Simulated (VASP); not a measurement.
Results of a calculation; reference values are marked as such.
# Does it matter? Displacement (Å) in Born charge from the Berry-phase polarisation

In 29 series on 24 materials only this choice changed; each option is compared with the first row's run of the same material. Wanted: Born charge by displacement within 0.02 e.

| Displacement (Å) | Runs | Within half of the tolerance | Further off | No result | Median time against the first row |
|---|---|---|---|---|---|
| 0.02 | 29 | 29 | 0 | 0 | 1 |
| 0.005 | 29 | 29 | 0 | 0 | 1.00 |
| 0.05 | 29 | 27 | 2 | 0 | 1.00 |
| 0.1 | 8 | 7 | 1 | 0 | 0.87 |

Times are compared on one kind of processor with the same number of cores, for runs of at least five seconds.

Among the options that agree in at least nine runs of ten, no other saves much time.

Materials: AgCl, AlN, AlP, BN, BaTiO₃, CaSe, CdTe, GaN, GaP, HfO₂, HfS₂, InP, KCl, KNbO₃, LiH, MgO, MgS, NaCl, NaI, PbO, SiC, SrO, ZnS, ZrS₂.

Run times: 29 timed runs behind this (inputs of 2 to 5 atoms) took 8.8 min to 4.6 h of wall time each (median 41 min), on 2 to 4 MPI ranks of various AMD EPYC and Intel Xeon processors. The hosts were shared with other jobs, which can slow a run.
